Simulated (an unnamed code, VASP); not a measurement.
## One calculation of BP, two programs

Contents of INCAR:

```
SYSTEM = BP
ALGO = Normal
EDIFF = 1E-7
ENCUT = 520
GGA = PE
ISIF = 2
ISMEAR = -1
LASPH = .True.
LCHARG = .False.
LREAL = .False.
LWAVE = .False.
NBANDS = 16
NELM = 60
PREC = Accurate
SIGMA = 0.05
```

Contents of KPOINTS:

```
k-points
0
Gamma
  10 10 5
  0 0 0
```

File POSCAR:

```
BP
1.0
    3.1232297073      0.0000000000      0.0000000000
   -1.5616148537      2.7047962685      0.0000000000
    0.0000000000      0.0000000000      5.1820825441
P B
2 2
Direct
    0.3333333333      0.6666666667      0.3745926600
    0.6666666667      0.3333333333      0.8745926600
    0.3333333333      0.6666666667      0.0004073400
    0.6666666667      0.3333333333      0.5004073400
```

input.yaml

```yaml
crystal:
  lattice:
    - [3.1232297073, 0.0, 0.0]
    - [-1.5616148537, 2.7047962685, 0.0]
    - [0.0, 0.0, 5.1820825441]
  atoms:
    - { symbol: P, position: [0.3333333333, 0.6666666667, 0.37459266] }
    - { symbol: P, position: [0.6666666667, 0.3333333333, 0.87459266] }
    - { symbol: B, position: [0.3333333333, 0.6666666667, 0.00040734] }
    - { symbol: B, position: [0.6666666667, 0.3333333333, 0.50040734] }
hamiltonian:
  xc: pbe
  pseudopotentials: { kind: paw }
kpoints:
  mp_grid: { grid: [10, 10, 5] }
scf:
  occupations: { method: fermi_dirac, width: 0.05 }
output:
  forces: true
  stress: true
  eigenvalues: true
  write_density: true
  write_potential: true
  elf: true
  volumetric_format: npy
```

Change from the starting cell: volume scaled by 0.94.

Alike in both runs: task single point; functional PBE; k mesh 10 × 10 × 5; occupations fermi-dirac, width 0.05 eV; no spin polarisation.

```csv
,VASP,unnamed code
version,VASP 6.6.1,unnamed code
potentials or method,"VASP PAW PBE potentials, release 64 (P, B)",unnamed-code PAW
plane-wave cutoff (eV),520,420
valence electrons in the cell,16,16
```

```tsv
	VASP	unnamed code	unnamed code less VASP
gap on the k mesh at the Fermi level (eV)	0.90	0.91	+0.008
least direct gap on the mesh (eV)	2.77	2.77	+0.006
pressure (GPa)	13.1	13.4	+0.30
largest component of the traceless stress (GPa)	0.08	0.07	-0.009
rms of the force components (eV/Å)	0.024	0.025	+0.0008
```

Atom by atom the forces differ by 0.001 eV/Å (rms over components).

Caveats: an odd mesh through Γ misses points on the zone boundary, where band edges often lie (VASP); odd divisions of the mesh miss points on the zone boundary, where band edges often lie, so the gap on the mesh can be too wide (unnamed code).

Time and hardware:

- unnamed code: 1.3 s of wall time on 2 threads of an Arm Neoverse V2, started by `dft run input.yaml --threads 2 --pin off --max-ram 5120MiB --backend cpu --events-out ev --progress --plain --runs-dir out`.

Each run was timed once on a shared host, so it is rough. A time includes anything else that the run computed. The unnamed code was a development build.
